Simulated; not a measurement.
LaAl3Au: what a change of hamiltonian.hubbard, scf.max_iter does

Computed with a plane-wave PAW code (scalar-relativistic, PAW set soft_2): PBE, no spin polarisation, 420 eV cutoff, k-mesh 10×10×10. These are the settings of the reference run.

Cell:

```cif
data_structure
_symmetry_space_group_name_H-M 'P 1'
_symmetry_Int_Tables_number 1
_cell_length_a 6.2938
_cell_length_b 6.2938
_cell_length_c 6.2938
_cell_angle_alpha 139.200
_cell_angle_beta 139.200
_cell_angle_gamma 59.070
_cell_volume 105.42
loop_
_atom_site_label
_atom_site_type_symbol
_atom_site_fract_x
_atom_site_fract_y
_atom_site_fract_z
_atom_site_occupancy
Al1 Al 0.39822 0.39822 0.00000 1
Al2 Al 0.25065 0.75065 0.50000 1
Al3 Al 0.75065 0.25065 0.50000 1
Au1 Au 0.62807 0.62807 0.00000 1
La1 La 0.98841 0.98841 0.00000 1
```

The reference run of this cell is solved again as a single point with these keys changed:

| key | reference run | changed run |
| --- | --- | --- |
| hamiltonian.hubbard | not typed | {sites: [{species: La, l: f, u_eff: 40.0}]} |
| scf.max_iter | not typed | 60 |

Task: How does the changed run end?

Result: 

| quantity | reference run | changed run |
| --- | --- | --- |
| pressure (GPa) | 0.0 | 1.4 |
| largest force (eV/Å) | 0.00 | 0.13 |
| gap on the mesh (eV) | 0.00 | 0.00 |

The Hamiltonian isn't the same, so energies aren't compared. It took 8 iterations. The change was made on purpose as a fault (an enormous or negative U); the changed values aren't properties of LaAl3Au.

Caveats: a single point, atoms not relaxed again; a change of U can also leave the f or d shell in another state.

Of two timed runs behind this (inputs of 5 atoms), the shorter took 6.8 s of wall time and the longer 24 s, on 8 threads of Arm Neoverse V1. Among them: PBE cell relaxation, 24 s. Launch command: `dft run input.yaml --threads 8 --pin off --max-ram 14336MiB --backend cpu --events-out ev --progress --plain --runs-dir out`. The hosts were shared, so the times are rough. The program was a development build.
